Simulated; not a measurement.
## Trial inputs on ScC

All trials start from this input:

```yaml
crystal:
  lattice:
    - [0.0, 2.342873, 2.342873]
    - [2.342873, 0.0, 2.342873]
    - [2.342873, 2.342873, 0.0]
  atoms:
    - { symbol: Sc, position: [0.0, 0.0, 0.0] }
    - { symbol: C, position: [0.5, 0.5, 0.5] }
basis:
  ecutwfc: 420
kpoints:
  mp_grid: { grid: [8, 8, 8] }
hamiltonian:
  xc: pbe
scf:
  occupations: { method: gaussian, width: 0.1 }
output:
  forces: true
  stress: true
  eigenvalues: true
```

Command:

```bash
dft run input.yaml --threads 1 --pin off --max-ram 1331MiB --backend cpu --events-out ev --progress --plain --runs-dir out
```

The run converges in 6 SCF iterations on 29 irreducible k-points: pressure -0.23 GPa, no gap.

The inputs are trials, many of them unsound on purpose. Their numbers show the effect of the settings and aren't properties of the material. Each trial's input is given as a difference from the reference's; energies are extrapolated to zero smearing where there is one, and pressure is positive in compression.

Trial 1:

```diff
 basis:
-  ecutwfc: 420
+  ecutwfc: 250
+  precision: f64
 scf:
+  mixing: { preconditioner: local_kerker }
+  max_iter: 91
```

The run converges in 6 SCF iterations on 29 irreducible k-points: energy 392 meV per atom above the reference, pressure 2.15 GPa (unreliable at so low a cutoff), no gap. It warns that the cutoff lies under the recommended one, 420 eV for these potentials.

Trial 2:

```diff
 basis:
-  ecutwfc: 420
+  ecutwfc: "17 Ha"
 hamiltonian:
-  xc: pbe
+  xc: rpbe
 scf:
+  max_iter: 2
+  convergence: { accept_max_iter: true }
```

It warns that the printed bands weren't solved further after the SCF. The run stops unconverged after 2 SCF iterations (the limit was accepted, so it prints numbers of an unconverged density).

Next try, with these keys changed back:

```diff
 scf:
-  max_iter: 2
-  convergence: { accept_max_iter: true }
+  max_iter: 99
```

The run converges in 6 SCF iterations on 29 irreducible k-points: pressure 3.32 GPa, no gap.

Trial 3 (origin moved):

```diff
 crystal:
   atoms:
-    - { symbol: Sc, position: [0.0, 0.0, 0.0] }
-    - { symbol: C, position: [0.5, 0.5, 0.5] }
+    - { symbol: Sc, position: [0.227, 0.876, 0.119], spin: -32.0 }
+    - { symbol: C, position: [0.727, 1.376, 0.619] }
 basis:
+  ecutrho_ratio: 5
 kpoints:
-  mp_grid: { grid: [8, 8, 8] }
+  mp_grid: { grid: [2, 8, 1] }
 hamiltonian:
-  xc: pbe
+  xc: lda
 scf:
+  self_checks: high
+  max_iter: 100
 output:
+  populations: true
+magnetization:
+  spin_polarized: true
```

The run converges in 11 SCF iterations on 10 irreducible k-points: pressure -6.54 GPa, no gap, cell moment -0.22 μB. It warns that an atom started with the most moment that its open shells hold, not with the one typed; that the starting moments were lost; that the mesh lowers the symmetry.

Trial 4:

```diff
 basis:
-  ecutwfc: 420
+  ecutwfc: 390
 kpoints:
-  mp_grid: { grid: [8, 8, 8] }
+  mp_grid: { kspacing: 0.87 }
 hamiltonian:
-  xc: pbe
+  xc: pbesol
```

The run converges in 6 SCF iterations on 4 irreducible k-points: pressure -6.14 GPa, no gap. It warns that the cutoff lies under the recommended one, 420 eV for these potentials.

Trial 5:

```diff
 basis:
-  ecutwfc: 420
+  ecutwfc: "31 Ry"
```

The run converges in 6 SCF iterations on 29 irreducible k-points: energy 0.09 meV per atom below the reference, pressure -0.23 GPa, no gap.

Trial 6:

```diff
 kpoints:
-  mp_grid: { grid: [8, 8, 8] }
+  mp_grid: { grid: [4, 4, 7] }
+  band_path: { path: [VBM, CBM], npoints: 5 }
 scf:
-  occupations: { method: gaussian, width: 0.1 }
+  occupations: { method: methfessel_paxton, width: 0.099 }
```

The run converges in 5 SCF iterations on 37 irreducible k-points: energy 32.5 meV per atom below the reference, pressure -0.74 GPa, no gap. It warns that the mesh lowers the symmetry.

Cost: 8 timed runs behind this (inputs of 2 atoms; 1 unconverged or failed) lasted 1.2 to 8.7 s of wall time each (median 2 s), on one thread (processor not recorded). For example: PBEsol single point, 1.2 s; PBE single point (4 runs), 1.2 to 8.7 s each; RPBE single point, 2.1 s; LDA single point, 4.1 s. The times give a sense of scale, and aren't a controlled comparison. The program was a development build.
